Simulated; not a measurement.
HgPd: levels with and without spin–orbit coupling

```
Hg Pd
1.0
     3.06139    0.00000    0.00000
     0.00000    3.06139    0.00000
     0.00000    0.00000    3.77477
Hg Pd
1 1
Direct
  0.00000 0.00000 0.00000
  0.50000 0.50000 0.50000
```

Atoms are numbered in the order listed.

Structure from Materials Project entry mp-2685 (possibly hypothetical), not relaxed further.

Spin polarisation is left out, and whether a magnetic state lies lower isn't shown here.

Methods: DFT, PBE, all-electron LAPW, scalar-relativistic; DFT, PBE, all-electron LAPW, Dirac equation with spin-orbit coupling.

The runs use a Γ-centred 12×12×10 k mesh, Fermi–Dirac smearing of 0.08 eV, basis error target 0.5 meV/atom, no spin polarisation.

Levels between -6 and 4 eV, each run counted from its own valence-band top where it has a gap, else its Fermi level. Scalar levels are listed once for both spins; with the coupling every spinor state is counted. Levels near the edges of the range can cross them.

(1) At Γ (0.000, 0.000, 0.000) the scalar-relativistic levels are -3.23, -2.67, -1.49 (×2), -1.34, 2.55. What are they with spin–orbit coupling?

(2) At R (0.000, 0.500, 0.500) the scalar-relativistic levels are -4.41, -2.90, -1.67, -1.48, -1.35, -1.34, -0.70, 1.76. What are they with spin–orbit coupling?

Answers

(1) -5.92 (×2), -3.23 (×2), -2.64 (×2), -1.62 (×2), -1.51 (×2), -1.18 (×2), 2.37 (×2).

(2) -4.31 (×2), -2.91 (×2), -1.69 (×2), -1.53 (×4), -1.26 (×2), -0.64 (×2), 1.79 (×2).

Timing: of two timed runs behind this (inputs of 2 atoms), the shorter needed 1.8 min of wall time and the longer 19 min, on one thread (processor not recorded). Launch command: `dft run input.yaml --threads 1 --pin off --max-ram 2048MiB --backend cpu --events-out ev --progress --plain --runs-dir out`. The program was a development build.
